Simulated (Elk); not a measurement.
Sn: eigenvalues along the path

```
Sn
1.0
     0.00000    3.28499    3.28499
     3.28499    0.00000    3.28499
     3.28499    3.28499    0.00000
Sn
2
Direct
  0.50000 0.50000 0.50000
  0.75000 0.75000 0.75000
```

Atoms are numbered in the order listed.

Structure from Materials Project entry mp-117 (possibly hypothetical), not relaxed further.

No spin–orbit coupling, which matters for the heavy atoms here.

Level of theory: Elk 11.2.3 with local patches, DFT, PBE, all-electron APW+lo, Dirac cores, scalar-relativistic bands.

The runs use a Γ-centred 8×8×8 k mesh, Fermi–Dirac smearing of 0.0544 eV, R·Kmax = 8 on the mean sphere radius, lmax = 10, no spin polarisation; no run of a second program bears this one out, and levels, gaps and moments can depend on Elk's basis and start.

Path points, in fractions of the reciprocal vectors: Γ (0.000, 0.000, 0.000), X (0.500, 0.000, 0.500), U (0.625, 0.250, 0.625), K (0.375, 0.375, 0.750), L (0.500, 0.500, 0.500), W (0.500, 0.250, 0.750). Levels in eV from the Fermi level; bands 7 to 30, counted from the lowest band of the run. The gap is zero.

```
# k(1/Å) point b7 b8 b9 b10 b11 b12 b13 b14 b15 b16 b17 b18 b19 b20 b21 b22 b23 b24 b25 b26 b27 b28 b29 b30
0.000 Γ -21.54 -21.54 -21.54 -21.49 -21.49 -21.21 -21.21 -21.21 -21.21 -21.21 -10.29 -0.84 0.14 0.14 0.14 2.21 2.21 2.21 5.09 7.93 7.93 8.42 8.42 8.42
0.137 - -21.55 -21.55 -21.55 -21.48 -21.48 -21.23 -21.21 -21.20 -21.20 -21.19 -10.23 -1.53 -0.14 -0.14 0.81 2.02 2.57 2.57 5.43 6.95 7.99 8.55 8.55 9.19
0.273 - -21.55 -21.55 -21.55 -21.47 -21.45 -21.27 -21.22 -21.19 -21.19 -21.18 -10.04 -2.56 -0.68 -0.68 1.62 1.68 3.35 3.35 5.99 6.27 8.16 8.94 8.94 9.81
0.410 - -21.56 -21.56 -21.55 -21.46 -21.42 -21.31 -21.23 -21.18 -21.18 -21.18 -9.73 -3.59 -1.22 -1.22 1.24 2.16 4.28 4.28 5.63 7.38 8.44 9.59 9.59 10.41
0.546 - -21.57 -21.57 -21.54 -21.43 -21.38 -21.35 -21.26 -21.19 -21.16 -21.16 -9.29 -4.60 -1.67 -1.67 0.95 2.03 5.25 5.25 6.09 8.58 8.84 10.49 10.49 11.18
0.683 - -21.58 -21.58 -21.52 -21.40 -21.39 -21.34 -21.28 -21.21 -21.15 -21.15 -8.74 -5.57 -2.01 -2.01 0.80 1.62 6.23 6.23 7.02 9.37 9.62 11.53 11.53 12.16
0.820 - -21.59 -21.59 -21.49 -21.43 -21.37 -21.31 -21.30 -21.23 -21.14 -21.14 -8.08 -6.49 -2.21 -2.21 0.79 1.22 7.12 7.12 8.10 9.85 10.01 10.88 10.88 11.67
0.956 X -21.59 -21.59 -21.46 -21.46 -21.34 -21.34 -21.27 -21.27 -21.14 -21.14 -7.33 -7.33 -2.28 -2.28 0.93 0.93 7.55 7.55 9.13 9.13 10.38 10.38 10.77 10.77
1.069 - -21.59 -21.59 -21.46 -21.45 -21.34 -21.34 -21.28 -21.27 -21.14 -21.13 -7.37 -7.28 -2.48 -2.24 0.96 1.31 7.14 7.28 8.52 9.55 9.64 11.00 11.07 11.55
1.182 - -21.60 -21.59 -21.46 -21.42 -21.35 -21.34 -21.31 -21.27 -21.14 -21.13 -7.49 -7.12 -2.86 -2.13 1.05 2.21 6.40 6.65 7.60 8.80 10.25 11.69 11.74 12.48
1.294 U -21.61 -21.59 -21.46 -21.39 -21.36 -21.34 -21.33 -21.27 -21.14 -21.12 -7.72 -6.86 -3.14 -1.94 1.19 3.37 5.67 5.93 6.73 8.04 10.72 11.37 12.50 12.55
1.412 - -21.61 -21.59 -21.46 -21.38 -21.37 -21.35 -21.33 -21.27 -21.14 -21.12 -7.81 -6.76 -3.14 -2.04 1.55 3.75 4.92 5.44 6.98 8.25 10.51 10.99 12.42 12.55
1.529 - -21.61 -21.60 -21.45 -21.38 -21.37 -21.35 -21.32 -21.28 -21.13 -21.12 -7.87 -6.68 -3.07 -2.25 2.35 3.58 4.41 4.94 7.20 9.04 9.97 10.40 12.52 12.75
1.646 - -21.61 -21.60 -21.45 -21.38 -21.37 -21.35 -21.32 -21.28 -21.13 -21.12 -7.87 -6.68 -3.07 -2.25 2.35 3.58 4.41 4.94 7.20 9.04 9.97 10.40 12.52 12.75
1.763 - -21.61 -21.59 -21.46 -21.38 -21.37 -21.35 -21.33 -21.27 -21.14 -21.12 -7.81 -6.76 -3.14 -2.04 1.55 3.75 4.92 5.44 6.98 8.25 10.51 10.99 12.42 12.55
1.880 K -21.61 -21.59 -21.46 -21.39 -21.36 -21.34 -21.33 -21.27 -21.14 -21.12 -7.72 -6.86 -3.14 -1.94 1.19 3.37 5.67 5.93 6.73 8.04 10.72 11.37 12.50 12.55
2.007 - -21.61 -21.59 -21.47 -21.38 -21.37 -21.34 -21.32 -21.27 -21.14 -21.12 -8.10 -6.44 -3.22 -1.66 1.37 4.65 4.97 5.13 6.04 7.31 10.56 10.60 12.54 13.31
2.134 - -21.60 -21.59 -21.47 -21.42 -21.39 -21.31 -21.30 -21.27 -21.14 -21.13 -8.56 -5.89 -3.04 -1.31 1.52 4.39 4.48 4.62 6.75 6.81 9.93 9.94 11.87 13.90
2.260 - -21.59 -21.58 -21.49 -21.43 -21.40 -21.30 -21.27 -21.26 -21.15 -21.14 -9.03 -5.22 -2.65 -0.94 1.55 3.74 3.99 4.25 6.36 7.84 9.05 9.87 10.61 12.40
2.387 - -21.58 -21.58 -21.51 -21.45 -21.42 -21.28 -21.26 -21.23 -21.16 -21.15 -9.46 -4.42 -2.09 -0.58 1.43 3.20 3.40 4.23 6.20 7.66 7.95 9.75 10.43 11.78
2.514 - -21.57 -21.56 -21.53 -21.46 -21.45 -21.26 -21.25 -21.21 -21.18 -21.16 -9.81 -3.51 -1.43 -0.27 1.21 2.77 2.92 4.06 6.29 6.96 7.13 9.23 9.58 11.95
2.641 - -21.56 -21.55 -21.54 -21.47 -21.46 -21.24 -21.23 -21.20 -21.19 -21.17 -10.08 -2.51 -0.72 -0.04 0.93 2.46 2.56 3.37 6.12 6.65 7.09 8.88 8.90 10.54
2.768 - -21.55 -21.54 -21.54 -21.48 -21.48 -21.22 -21.22 -21.20 -21.20 -21.19 -10.24 -1.50 -0.12 0.10 0.55 2.27 2.31 2.56 5.39 7.27 7.55 8.53 8.62 9.29
2.894 Γ -21.54 -21.54 -21.54 -21.49 -21.49 -21.21 -21.21 -21.21 -21.21 -21.21 -10.29 -0.84 0.14 0.14 0.14 2.21 2.21 2.21 5.09 7.93 7.93 8.42 8.42 8.42
3.033 - -21.55 -21.55 -21.54 -21.48 -21.48 -21.22 -21.22 -21.21 -21.19 -21.19 -10.23 -1.60 0.01 0.01 0.49 2.38 2.38 2.48 5.44 7.39 7.39 8.15 9.19 9.19
3.171 - -21.56 -21.56 -21.54 -21.47 -21.47 -21.24 -21.24 -21.22 -21.18 -21.18 -10.04 -2.78 -0.27 -0.27 0.53 2.75 2.75 3.32 6.18 6.95 6.95 7.89 10.35 10.35
3.309 - -21.57 -21.57 -21.53 -21.45 -21.45 -21.25 -21.25 -21.22 -21.17 -21.17 -9.73 -3.94 -0.57 -0.57 0.34 3.08 3.08 4.43 6.37 6.92 6.92 8.58 11.69 11.69
3.447 - -21.57 -21.57 -21.52 -21.44 -21.44 -21.26 -21.26 -21.23 -21.16 -21.16 -9.34 -4.98 -0.81 -0.81 0.15 3.24 3.24 5.59 6.23 7.35 7.35 9.78 12.48 12.48
3.585 - -21.57 -21.57 -21.52 -21.43 -21.43 -21.26 -21.26 -21.24 -21.16 -21.16 -8.94 -5.77 -0.95 -0.95 0.03 3.28 3.28 5.81 7.15 8.14 8.14 9.78 11.03 11.03
3.723 L -21.57 -21.57 -21.52 -21.43 -21.43 -21.26 -21.26 -21.24 -21.16 -21.16 -8.75 -6.10 -1.00 -1.00 -0.01 3.28 3.28 5.76 8.45 8.64 8.78 8.78 10.17 10.17
3.835 - -21.58 -21.58 -21.51 -21.43 -21.43 -21.27 -21.27 -21.24 -21.15 -21.15 -8.70 -6.11 -1.51 -1.08 0.51 3.18 3.44 5.95 8.00 8.01 8.75 9.32 10.47 10.77
3.948 - -21.59 -21.58 -21.49 -21.42 -21.41 -21.29 -21.28 -21.25 -21.15 -21.14 -8.57 -6.15 -2.21 -1.32 1.24 3.04 3.95 6.04 7.22 7.85 8.85 9.56 11.27 11.84
4.061 - -21.60 -21.59 -21.47 -21.41 -21.39 -21.32 -21.29 -21.26 -21.14 -21.13 -8.35 -6.27 -2.75 -1.67 1.85 3.02 4.70 5.52 6.56 8.60 9.04 9.64 12.16 13.00
4.174 - -21.61 -21.59 -21.46 -21.39 -21.36 -21.35 -21.31 -21.28 -21.14 -21.12 -8.05 -6.51 -3.02 -2.08 2.38 3.16 4.85 4.97 6.73 9.30 9.63 9.74 12.71 13.16
4.286 - -21.61 -21.60 -21.44 -21.39 -21.37 -21.34 -21.33 -21.29 -21.13 -21.12 -7.69 -6.86 -3.03 -2.49 2.89 3.42 4.23 4.54 7.82 9.47 9.64 10.72 12.15 12.90
4.399 W -21.60 -21.60 -21.41 -21.41 -21.35 -21.35 -21.31 -21.31 -21.12 -21.12 -7.28 -7.28 -2.83 -2.83 3.38 3.38 4.09 4.09 8.92 8.92 10.20 10.20 12.88 12.88
4.518 - -21.60 -21.60 -21.42 -21.42 -21.35 -21.35 -21.30 -21.30 -21.13 -21.13 -7.28 -7.28 -2.76 -2.76 2.63 2.63 4.94 4.94 8.92 8.92 10.19 10.19 12.99 12.99
4.638 - -21.60 -21.60 -21.44 -21.44 -21.34 -21.34 -21.29 -21.29 -21.13 -21.13 -7.30 -7.30 -2.58 -2.58 1.78 1.78 6.09 6.09 8.92 8.92 10.17 10.17 12.67 12.67
4.758 - -21.59 -21.59 -21.46 -21.46 -21.34 -21.34 -21.27 -21.27 -21.13 -21.13 -7.32 -7.32 -2.38 -2.38 1.17 1.17 7.11 7.11 9.00 9.00 10.20 10.20 11.56 11.56
4.877 X -21.59 -21.59 -21.46 -21.46 -21.34 -21.34 -21.27 -21.27 -21.14 -21.14 -7.33 -7.33 -2.28 -2.28 0.93 0.93 7.55 7.55 9.13 9.13 10.38 10.38 10.77 10.77
```

Timing: the Elk run behind this (2 atoms in its input) took 41 s (wall time) on one thread (processor not recorded).
